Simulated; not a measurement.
Cu3N:

```
Cu N
1.0
     3.80700    0.00000    0.00000
     0.00000    3.80700    0.00000
     0.00000    0.00000    3.80700
Cu N
3 1
Direct
  0.00000 0.00000 0.50000
  0.00000 0.50000 0.00000
  0.50000 0.00000 0.00000
  0.00000 0.00000 0.00000
```

Base run:

| Item | Value |
| --- | --- |
| Program | unnamed code |
| Functional | PBEsol |
| Potentials or basis | all-electron LAPW, scalar-relativistic |
| Cutoff | 410 eV (chosen from the basis error) |
| Basis error allowed | 0.002 eV/atom |
| k mesh | 7 × 7 × 7 |
| Occupations | fermi-dirac, width 0.05 eV |
| Spin | no spin polarisation |
| Hubbard terms | Cu d U = 6 eV |

Its results: band gap on the k mesh 1.66 eV, indirect (least direct gap 2.20 eV); pressure -0.5 GPa.

The run is repeated on the same cell with these changes: hubbard terms from Cu d U = 6 eV to Cu d U = 4 eV. What comes out?

Band gap on the k mesh 1.49 eV, indirect (least direct gap 1.92 eV); pressure -1.8 GPa.

Caveats: U is the effective U less J, on atomic orbitals that reach past the spheres; an odd mesh through Γ misses points on the zone boundary, where band edges often lie; the density of states is complete only up to the lowest level of the last band computed.

Two timed runs behind this (inputs of 4 atoms) needed 15 s of wall time each, on 2 threads of Arm Neoverse V2. Launch command: `dft run input.yaml --threads 2 --pin off --max-ram 8192MiB --backend cpu --events-out ev --progress --plain --runs-dir out`. The hosts were shared with other jobs. The program was a development build.
